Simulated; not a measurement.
# Fe (Fmmm): further runs, part 3 of 3

The steps go on from the part before.

## 6. Relaxation of cell and atoms, PBEsol+D3(BJ)-ATM, collinear spin, ferromagnetic start

input.yaml

```yaml
crystal:
  lattice:
    - [0.0, 1.9417396906, 1.9651051623]
    - [1.4984397099, 0.0, 1.9651051623]
    - [1.4984397099, 1.9417396906, 0.0]
  atoms:
    - { symbol: Fe, position: [0.0, 0.0, 0.0], spin: 3.0 }
hamiltonian:
  xc: pbesol
  pseudopotentials: { kind: paw }
  dispersion: d3bjatm
magnetization:
  spin_polarized: true
kpoints:
  mp_grid: { grid: [13, 13, 13] }
scf:
  occupations: { method: fermi_dirac, width: 0.05 }
output:
  forces: true
  stress: true
  eigenvalues: true
relax:
  f_tol: 0.01
  max_steps: 40
  cell: { stress_tol: 0.05 }
```

Potentials or basis: built-in PAW.

Run with:

```sh
> dft run input.yaml --threads 2 --pin off --max-ram 5632MiB --backend cpu --events-out ev --progress --plain --runs-dir out
```

Output:

```text
Warning: RAYON_NUM_THREADS=2 ignored (pool sized by the plan → 2); use --threads N
Engine: dft, x86_64-unknown-linux-gnu
Pseudopotentials: kind: paw
Pseudopotential: Fe, paw, valence charge 16, recommended cutoff 420 eV (normal), Fe.paw
Functional definition: PBEsol
  exchange = pbesol_x
  correlation = pbesol_c
Crystal: 1 atoms, lattice volume = 11.435 Å³
Basis set: ecut = 420 eV, 221 PW (Γ), exchange–correlation on 40×36×36 points (8 copies of the dense FFT grid, shifted against one another)
Bands: 14, of which v1, the nominal top of the filled ones, is band 8 counted from 1 (7 counted from 0)
Symmetry: 8 space group operations
Space group: Fmmm (ITA 69), of the structure as read, at distance tolerance 2.3e-5 Å
Magnetic group: BNS 69.521 (UNI 619), of the structure as read, at distance tolerance 2.3e-5 Å
k-points: 343 of 2197
Non-local potential: Fe, projectors of the file, l = 0: 3, l = 1: 2, l = 2: 3, l = 3: 1
PAW form: soft (Blöchl's): semilocal exchange-correlation on the pseudo side does not see the compensation charge
PAW frozen core: Fe, regenerated for the run's functional, and the local potential with it (the file was generated under x = pbe(κ = 0.804, μ = 0.2195149727645171), c = pbe(β = 0.06672455060314922))
PAW one-centre angular grid: Fe, 590 points (default); XC on 64 Gauss nodes
Initial density: superposition of atomic densities (chi_scale 0.1, normalization cell)
Starting moments: Σ|m| = 3 μB on 1 of 1 site
Initial wavefunctions: pseudopotential atomic-orbital guess
Functional: x = pbesol(κ = 0.804, μ = 0.12345679012345678), c = pbesol(β = 0.046)
SCF iter   1: F=—  HF=-4449.095703 eV  |F-HF|=—  |Δ(HF+E_count)|=         —  Δρ=8.78e-2 (↑8.78e-2 ↓6.96e-2)  dr2=1.67e0  dr2_m=8.26e-2  M=2.508 μB ∫|m|=2.554 μB  β_m=0.30  ethr=3.10e-3  ⟨swp⟩=4.8  Hψ=45966  notcnv=0
Mixer restart at iter 1: flushing history
preconditioner: auto → none  [metal: Δε(μ)=0.003 eV  Ē_g=14.608 eV  σ=0.050 eV  W_gap=0.02  n_scr=0 (ndim 8)  ℏωp=31.1 eV  f_vac=0.000  D(μ)=1.13/eV (n_scr^D=14)]
SCF iter   2: F=—  HF=-4448.456801 eV  |F-HF|=—  |Δ(HF+E_count)|=   6.39e-1  Δρ=2.73e-2 (↑2.73e-2 ↓1.75e-2)  dr2=3.27e-2  dr2_m=3.68e-2  M=2.587 μB ∫|m|=2.652 μB  β_m=0.29  ethr=3.10e-3  ⟨swp⟩=3.2  Hψ=23967  notcnv=0  defer=739
SCF iter   3: F=—  HF=-4448.756490 eV  |F-HF|=—  |Δ(HF+E_count)|=         —  Δρ=4.12e-2 (↑4.12e-2 ↓3.99e-2)  dr2=4.07e-3  dr2_m=1.70e-1  M=2.255 μB ∫|m|=2.318 μB  β_m=0.29  ethr=2.05e-4  ⟨swp⟩=3.0  Hψ=19534  notcnv=0  defer=733
Mixer restart at iter 3: flushing history
SCF iter   4: F=—  HF=-4448.870685 eV  |F-HF|=—  |Δ(HF+E_count)|=   1.14e-1  Δρ=3.12e-2 (↑2.51e-2 ↓3.12e-2)  dr2=3.94e-3  dr2_m=8.19e-2  M=2.252 μB ∫|m|=2.323 μB  β_m=0.59  ethr=2.55e-5  ⟨swp⟩=2.3  Hψ=15938  notcnv=0  defer=725
SCF iter   5: F=—  HF=-4449.113681 eV  |F-HF|=—  |Δ(HF+E_count)|=   2.43e-1  Δρ=2.55e-2 (↑2.55e-2 ↓7.43e-3)  dr2=3.30e-2  dr2_m=2.25e-2  M=2.156 μB ∫|m|=2.246 μB  β_m=0.49  ethr=2.46e-5  ⟨swp⟩=3.2  Hψ=21788  notcnv=0  defer=725
SCF iter   6: F=—  HF=-4449.106109 eV  |F-HF|=—  |Δ(HF+E_count)|=   7.57e-3  Δρ=3.05e-3 (↑3.05e-3 ↓3.00e-3)  dr2=3.52e-3  dr2_m=2.09e-5  M=2.189 μB ∫|m|=2.285 μB  β_m=0.66  ethr=2.46e-5  ⟨swp⟩=2.0  Hψ=22982  notcnv=0  defer=668
[... 79 lines left out ...]
Magnetization: 2.0282 μB (9.0141 up, 6.9859 down)
Absolute magnetization: 2.1100 μB (∫|ρ↑−ρ↓|, with the PAW one-centre terms)
Spin contamination: 0.0259 ħ² per cell (⟨S²⟩ above its minimum at these occupations)
Per-site moments (μB) at R_I (Å): [(2.053105552101579, 0.9886474731994299)]
Free energy (F): -4449.166621 eV
Harris-Foulkes:  -4449.166621 eV  (|F-HF|=0.00e0)
Internal energy: -4449.158275 eV  (E = F + TS)
E sigma→0 (E₀):  -4449.162448 eV
Entropy (-TS):   -0.008346 eV (-8.346 meV/atom)
Fermi energy:    20.092568 eV
--- Per-component energies (eV) ---
  E_band       = -189.028045
  E_kinetic    = 352.997592
  E_local      = -1977.717008  (includes V_loc(G=0)·N_el)
  E_nonlocal   = 218.627483
  E_hartree    = 833.109364
  E_xc         = -118.012546
  E_vxc        = -152.623238  (∫ρ·V_xc dr)
  E_paw        = -1334.365773  (= ΣΔE_a)
  E_vpaw       = -296.532697  (= ΣTr[D̂ρ^β])
  E_aug_tail   = 0.001095  (compensation charges beyond the density's cutoff)
  E_ewald      = -2423.660004
  E_disp       = -0.317679  (pairwise vdW)
  E_core_change = 0.179202  (= ΣΔE_core)
  E_smearing   = -0.008346  (= −TS)
  E_closure    = 0.000000  (closes the sum)
  Σ components = -4449.166621   (vs F -4449.166621, Δ=0.00e0)
--- Forces (eV/Å), atoms counted from 1 ---
  atom   1  Fe    -0.00000000     0.00000000     0.00000000
  max |Σ_I F_I| component: 2.22e-31 eV/Å
--- Stress (GPa, compression-positive) ---
       -0.005869       0.000000      -0.000000
        0.000000       0.037166       0.000000
       -0.000000       0.000000       0.010549
  P = ⅓ Tr σ = 0.0139 GPa (0.139 kbar)
--- Band table (eV; the first three rows and the last of 686) ---
  k-point 0 ↑: bands = ["-67.8161", "-33.6722", "-33.6722", "-33.6721", "10.9961", "17.5877", "17.5886", "17.5897", "18.9982", "18.9998", "44.8685", "44.8732", "44.8758", "50.8841"]
  k-point 1 ↑: bands = ["-67.8099", "-33.7034", "-33.6823", "-33.6722", "11.2557", "17.5127", "17.5795", "17.7360", "18.9236", "19.0056", "43.5962", "44.5912", "44.8194", "50.1330"]
  k-point 2 ↑: bands = ["-67.7927", "-33.7895", "-33.7103", "-33.6723", "11.9992", "17.3057", "17.5151", "18.1567", "18.7950", "19.0268", "40.7499", "43.5109", "44.6912", "48.4312"]
  k-point 342 ↓: bands = ["-65.2833", "-31.8624", "-31.4908", "-31.3051", "15.9955", "17.9464", "20.0571", "21.3809", "21.9901", "23.2100", "29.3136", "37.9398", "40.7774", "45.7348"]
--- Relaxed structure (5 steps of the walk, 5 accepted, 1 SCFs on fresh bases) ---
  F+E_penalty+E_count = -4449.16662119 eV   max|allowed force component| = 0.000e0 eV/Å   (the final SCF, on the basis selected at the relaxed cell)
  cell:  # Å, volume = 10.5991 Å³
    - [-1.933369932284876e-33, 1.9567208127947429, 1.9568981663758804]
    - [1.3840216464970956, 2.6993349293807183e-33, 1.9568981663758804]
    - [1.3840216464970956, 1.9567208127947429, 2.0839594859152226e-33]
  atoms:
    - { symbol: Fe, position: [0.0, 0.0, 0.0] }
```

It took 46 s on 2 threads of AMD EPYC 7R43 (Zen 3), shared host; peak memory 0.45 GiB.

What came out:

```
Free energy                            : -4449.1666 eV
Relaxed volume                         : 10.60 Å³/atom
Relaxed cell                           : a = 2.767 Å, b = 2.397 Å, c = 2.397 Å, α = 70.52°, β = 54.74°, γ = 54.74°
Space group after relaxing (to 0.05 Å) : Im-3m (No. 229)
Energy gained by relaxing              : 60.2 meV/atom
Ionic steps                            : 6
Pressure after relaxing                : 0.0 GPa
Band gap on the k mesh                 : none (metal or under the smearing width)
Net moment                             : 2.03 μB per cell
Absolute moment                        : 2.11 μB per cell
Site moments                           : Fe +2.05 μB
```

Step by step:
```
step  energy change (eV)  largest force (eV/Å)  volume (Å³)
   1              0.0000                0.0000        11.44
   2             -0.0448                0.0000        10.95
   3             -0.0596                0.0000        10.48
   4             -0.0606                0.0000        10.61
   5             -0.0607                0.0000        10.60
   6             -0.0602                0.0000        10.60
```

Final structure:
```
CELL_PARAMETERS angstrom
0.00000 1.95672 1.95690
1.38402 0.00000 1.95690
1.38402 1.95672 0.00000
ATOMIC_POSITIONS crystal
Fe 0.00000 0.00000 0.00000
```

Caveat: the plane-wave basis is chosen anew once the cell has moved, so the energies of steps on either side of that aren't comparable; pairwise dispersion overbinds metals, which lowers pressure and volume; the PAW data sets come from PBE, with cores solved anew for the run's functional, which leaves a small shift of forces and pressure.

## 7. Relaxation of cell and atoms, PBEsol+D4, collinear spin, ferromagnetic start

Edit input.yaml of step 6 so:

```diff
@@ -10,3 +10,3 @@
   pseudopotentials: { kind: paw }
-  dispersion: d3bjatm
+  dispersion: d4
 magnetization:
@@ -21,2 +21,6 @@
   eigenvalues: true
+  write_density: true
+  write_potential: true
+  elf: true
+  volumetric_format: npy
 relax:
```

Run with:

```sh
> dft run input.yaml --threads 2 --pin off --max-ram 5632MiB --backend cpu --events-out ev --progress --plain --runs-dir out
```

Wall time 48 s (2 threads of AMD EPYC 7R43 (Zen 3), shared host); peak memory 0.45 GiB.

The run converged. Its results:

```yaml
Free_energy: -4449.0660 eV
Relaxed_volume: 10.66 Å³/atom
Relaxed_cell: a = 2.772 Å, b = 2.401 Å, c = 2.401 Å, α = 70.52°, β = 54.74°, γ = 54.74°
Space_group_after_relaxing_to_0.05_Å: Im-3m (No. 229)
Energy_gained_by_relaxing: 54.2 meV/atom
Ionic_steps: 6
Pressure_after_relaxing: 0.0 GPa
Band_gap_on_the_k_mesh: none (metal or under the smearing width)
Net_moment: 2.04 μB per cell
Absolute_moment: 2.12 μB per cell
Site_moments: Fe +2.06 μB
```

The path:
```
step  energy change (eV)  largest force (eV/Å)  volume (Å³)
   1              0.0000                0.0000        11.44
   2             -0.0398                0.0000        10.99
   3             -0.0536                0.0000        10.54
   4             -0.0546                0.0000        10.66
   5             -0.0547                0.0000        10.66
   6             -0.0542                0.0000        10.66
```

Final structure:
```yaml
crystal:
  lattice:
    - [0.00000, 1.96017, 1.96037]
    - [1.38648, 0.00000, 1.96037]
    - [1.38648, 1.96017, 0.00000]
  atoms:
    - { symbol: Fe, position: [0.00000, 0.00000, 0.00000] }
```

Levels at points of the mesh, in eV from the Fermi level:
Spin up:
| k point | band 7 | band 8 | band 9 | band 10 | band 11 | band 12 |
| --- | --- | --- | --- | --- | --- | --- |
| (0.00, 0.00, 0.00) | -2.49 | -2.49 | -1.09 | -1.09 | 24.74 | 24.74 |
Spin down:
```tsv
k point	band 5	band 6	band 7	band 8	band 9	band 10
(0.00, 0.00, 0.00)	-8.81	-0.73	-0.72	-0.72	1.45	1.45
```

Caveat: the plane-wave basis is chosen anew once the cell has moved, so the energies of steps on either side of that aren't comparable; pairwise dispersion overbinds metals, which lowers pressure and volume; the PAW data sets come from PBE, with cores solved anew for the run's functional, which leaves a small shift of forces and pressure.

## 8. The runs side by side

| task | level | fixed moment (μB) | cell | k mesh | gap on the mesh (eV) | pressure (GPa) | moment (μB) | relaxed volume (Å³/atom) |
| --- | --- | --- | --- | --- | --- | --- | --- | --- |
| single point | PBEsol | 4.5 | as given | 11 × 11 × 11 | - | 95.9 | 4.50 | - |
| single point | PBEsol | 6.0 | as given | 11 × 11 × 11 | - | 217.4 | 6.00 | - |
| relaxation of cell and atoms | PBEsol | - | relaxed | 13 × 13 × 13 | none | 0.0 | 2.06 | 10.79 |
| relaxation of cell and atoms | PBEsol+D3(BJ) | - | relaxed | 13 × 13 × 13 | none | 0.0 | 2.02 | 10.55 |
| relaxation of cell and atoms | PBEsol+D3(BJ)-ATM | - | relaxed | 13 × 13 × 13 | none | 0.0 | 2.03 | 10.60 |
| relaxation of cell and atoms | PBEsol+D4 | - | relaxed | 13 × 13 × 13 | none | 0.0 | 2.04 | 10.66 |

Alike in all rows: potentials or basis built-in PAW; spin collinear, ferromagnetic start; cutoff (eV) 420; smearing fermi-dirac 0.05 eV.

Caveats: the PAW data sets come from PBE, with cores solved anew for the run's functional, which leaves a small shift of forces and pressure; the plane-wave basis is chosen anew once the cell has moved, so the energies of steps on either side of that aren't comparable (some runs); pairwise dispersion overbinds metals, which lowers pressure and volume (some runs); the pressure on the cell as given is tens of GPa (some runs); the total moment is fixed, so each spin has its own Fermi level (some runs); the thresholds are loose for stress (some runs).

Total energies depend on the potentials used, so only differences within one code and one set of settings carry meaning.
